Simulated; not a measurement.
The calculation used DFT PBE, scalar-relativistic, plane waves, PAW. Settings: cutoff 420 eV, Γ-centred meshes spaced at most about 0.3 Å⁻¹, and about 0.25 Å⁻¹ or finer for metals (2π included), Gaussian smearing. No spin polarisation.

Each guess is relaxed in cell and atoms at zero pressure, on a coarse mesh first where it starts far from rest and then on a converged one. The steps can't lower the symmetry of the start, but it can rise. Energies are static (0 K, no zero-point motion).

This guess for BiAu2 isn't its lowest structure:

```
Bi Au
1.0
     7.35199    0.00000    0.00000
    -3.67600    6.36701    0.00000
     0.00000    0.00000    4.47924
Bi Au
3 6
Direct
  0.50000 0.00000 0.00000
  0.00000 0.50000 0.00000
  0.50000 0.50000 0.00000
  0.50000 0.00000 0.50000
  0.00000 0.50000 0.50000
  0.50000 0.50000 0.50000
  0.33333 0.66667 0.00000
  0.66667 0.33333 0.00000
  0.00000 0.00000 0.50000
```

**Question.** What does it relax into?

**Answer.** P6/mmm at 23.3 Å³/atom → P6/mmm at 46.0 Å³/atom. Conventional cell: a = 9.433 Å, c = 5.378 Å. Bi has 4 Au at 2.69–2.72 Å; around Au on a site of symmetry mmm lie 2 Bi at 2.69 Å, 4 Au at 3.83 Å and 6 Au at 4.72 Å; Au on a site of symmetry -6m2 is surrounded by 3 Bi at 2.72 Å; Au on a site of symmetry 6/mmm is surrounded by 6 Au at 4.72 Å, 2 Au at 5.38 Å and 12 Bi at 5.43 Å (long against the sum of covalent radii).

```xyz
9
Lattice="9.4328 0.0000 0.0000 -4.7164 8.1690 0.0000 0.0000 0.0000 5.3779" Properties=species:S:1:pos:R:3 pbc="T T T"
Bi    4.7164    0.0000    0.0000
Bi   -2.3582    4.0845    0.0000
Bi    2.3582    4.0845    0.0000
Au    4.7164    0.0000    2.6889
Au   -2.3582    4.0845    2.6889
Au    2.3582    4.0845    2.6889
Au    0.0000    5.4460    0.0000
Au    4.7164    2.7230    0.0000
Au    0.0000    0.0000    2.6889
```

**Question.** How far does this end lie above the lowest form of BiAu2 relaxed in the same way, and what is that form?

**Answer.** It lies 0.91 eV/atom above the lowest of the 5 forms computed, a structure that the Crystallography Open Database (COD) lists, of the cubic Laves (C15) type. Space group Fd-3m (No. 227), cubic, a = 8.084 Å. Bi is surrounded by 12 Au at 3.35 Å and 4 Bi at 3.50 Å; Au has 6 Au at 2.86 Å and 6 Bi at 3.35 Å. That form has 22.0 Å³/atom and no gap on its mesh, nor has the guess's end. Counting all near atoms (those within 1.25 times the shortest distance at each site; a plus sign parts nearer from farther groups; a slash parts the counts of unlike sites), the guess's end has Bi 4, Au 2/3/6+14 and the lowest form has Bi 16, Au 6+6.

Spin–orbit coupling, which can matter for Au and Bi, is left out. Au stands nearly free of neighbours here, and without spin polarisation the energy of such atoms comes out too high. Some candidate types were left out of the draw beforehand, so a known form may be missing.
